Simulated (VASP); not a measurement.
Runs of VASP 6.6.1 on AgO. The structure is cubic, space group F-43m (No. 216). Conventional cell: a = 4.816 Å, b = 4.816 Å, c = 4.816 Å, α = 90.00°, β = 90.00°, γ = 90.00°. Ag (site symmetry -43m) has 4 O at 2.09 Å as nearest neighbours. O (site symmetry -43m) has 4 Ag at 2.09 Å as nearest neighbours. 

```csv
task,level,potentials or basis,cell,k mesh,cutoff (eV),smearing,grid for exact exchange (PRECFOCK),screening parameter,optimiser,mesh quality,gap on the mesh (eV),pressure (GPa)
single point,HSE06+D4,"VASP PAW PBE potentials, release 54 (Ag, O)",volume scaled by 1.08,5 × 5 × 5,520,gaussian 0.01 eV,Fast,0.200000 1/A,-,coarse,none,0.2
relaxation of the atoms,BLYP+D3(BJ),"VASP PAW PBE potentials, release 64 (Ag, O)","atoms relaxed from: atoms moved at random, drawn with an rms of 0.1 Å",10 × 10 × 10,520,gaussian 0.1 eV,-,-,BFGS,not flagged,none,16.9
density of states,PBE,"VASP PAW PBE potentials, release 64 (Ag, O_h)",as given,10 × 10 × 10,900,fermi-dirac 0.02 eV,-,-,-,not flagged,none,17.5
single point,PBE,"VASP PAW PBE potentials, release 64 (Ag, O)",as given,10 × 10 × 10,520,fermi-dirac 0.05 eV,-,-,-,not flagged,none,17.9
electric field gradients,RPBE,"VASP PAW PBE potentials, release 64 (Ag, O_h)",as given,10 × 10 × 10,900,fermi-dirac 0.05 eV,-,-,-,not flagged,none,(a)
```

Alike in all rows: no spin polarisation.

**Question.** Fill in the values left out.

**Answer.** (a) 22.2.

Caveats: some runs use coarse meshes; an odd number of electrons without spin polarisation forces a metal; a magnetic or distorted state may lie lower; so large a pressure means that the cell lies far from this level's equilibrium, or that cutoff or potentials fall short (some runs); the PAW data sets were made with another functional, which shifts forces and pressure a little (some runs); pairwise dispersion overbinds metals, which lowers pressure and volume (some runs); the cutoff is under 1.25 times the usual one of these potentials, so pressure, stress and relaxed cells hold a basis-set (Pulay) error (some runs); the potentials were made for another functional, which shifts forces and pressure (some runs).

A k mesh can miss the band edges, and the runs leave out spin-orbit coupling on Ag.

A gap of «none» marks a metal or a gap under the smearing width.

Run times: 5 timed runs behind this (inputs of 2 atoms) took 21 s to 14 min of wall time each (median 42 s), on one MPI rank of Intel Xeon Platinum 8488C (Sapphire Rapids) or Intel Xeon Platinum 8559C (Emerald Rapids). Of these: PBE single point, 21 s; HSE06+D4 single point, 4.5 min; BLYP+D3(BJ) relaxation, 14 min. This isn't a like-for-like benchmark. The hosts were shared, so the times are rough.
